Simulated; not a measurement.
# Density of states of LaAs

```
La As
1.0
     0.00000    3.06250    3.06250
     3.06250    0.00000    3.06250
     3.06250    3.06250    0.00000
La As
1 1
Direct
  0.00000 0.00000 0.00000
  0.50000 0.50000 0.50000
```

The conventional cell has a = 6.125 Å, b = 6.125 Å, c = 6.125 Å, α = 90.00°, β = 90.00°, γ = 90.00°. La (atom 1) has 6 As at 3.06 Å as nearest neighbours. As (atom 2) is surrounded by 6 La at 3.06 Å.

The cell is COD entry 9008656, as deposited and not checked against the literature; nothing was relaxed.

No spin–orbit coupling, which matters for the heavy atoms here.

Level of theory: DFT, PBE, all-electron LAPW, scalar-relativistic.

Settings: a Γ-centred 12×12×12 k mesh, Fermi–Dirac smearing of 0.05 eV, basis error target 1 meV/atom, no spin polarisation.

States per eV and cell, averaged over 0.6 eV, from -9.4 to 1.8 eV, with energies (bin centres) from the Fermi level; empty bins are left out. The partial columns, the largest 5 alone, are projections on Löwdin-orthogonalised atomic shells (those that the program's projection atoms carry: the occupied ones and, for some elements, an empty d or f shell; other empty shells have no column), summed over atoms of an element. Weights on diffuse s and p shells depend on that basis and aren't pure angular character.

```json
{"E (eV)": "-9.2", "total": "2.60", "As 4p": "0.00", "La 5d": "0.38", "As 4s": "1.87", "La 4f": "0.01", "La 6s": "0.19"}
{"E (eV)": "-8.6", "total": "0.60", "As 4p": "0.00", "La 5d": "0.04", "As 4s": "0.48", "La 4f": "0.01", "La 6s": "0.02"}
{"E (eV)": "-3.2", "total": "0.13", "As 4p": "0.07", "La 5d": "0.04", "As 4s": "0.00", "La 4f": "0.00", "La 6s": "0.02"}
{"E (eV)": "-2.6", "total": "1.25", "As 4p": "0.70", "La 5d": "0.33", "As 4s": "0.01", "La 4f": "0.01", "La 6s": "0.16"}
{"E (eV)": "-2.0", "total": "1.42", "As 4p": "0.86", "La 5d": "0.33", "As 4s": "0.01", "La 4f": "0.02", "La 6s": "0.15"}
{"E (eV)": "-1.4", "total": "4.38", "As 4p": "2.74", "La 5d": "1.38", "As 4s": "0.03", "La 4f": "0.07", "La 6s": "0.03"}
{"E (eV)": "-0.8", "total": "2.33", "As 4p": "1.44", "La 5d": "0.69", "As 4s": "0.01", "La 4f": "0.12", "La 6s": "0.00"}
{"E (eV)": "-0.2", "total": "0.49", "As 4p": "0.33", "La 5d": "0.09", "As 4s": "0.00", "La 4f": "0.06", "La 6s": "0.00"}
{"E (eV)": "0.4", "total": "0.24", "As 4p": "0.05", "La 5d": "0.17", "As 4s": "0.00", "La 4f": "0.02", "La 6s": "0.00"}
{"E (eV)": "1.0", "total": "0.68", "As 4p": "0.09", "La 5d": "0.44", "As 4s": "0.00", "La 4f": "0.12", "La 6s": "0.00"}
{"E (eV)": "1.6", "total": "1.49", "As 4p": "0.11", "La 5d": "0.78", "As 4s": "0.01", "La 4f": "0.52", "La 6s": "0.02"}
```

Task: Where is the centre of the filled La 5d states between -14 eV and the top of the filled states?

Result: -2.45 eV from the Fermi level.

Run time: the run behind this (2 atoms in its input) took 9.5 s on one thread (processor not recorded). The program was a development build.
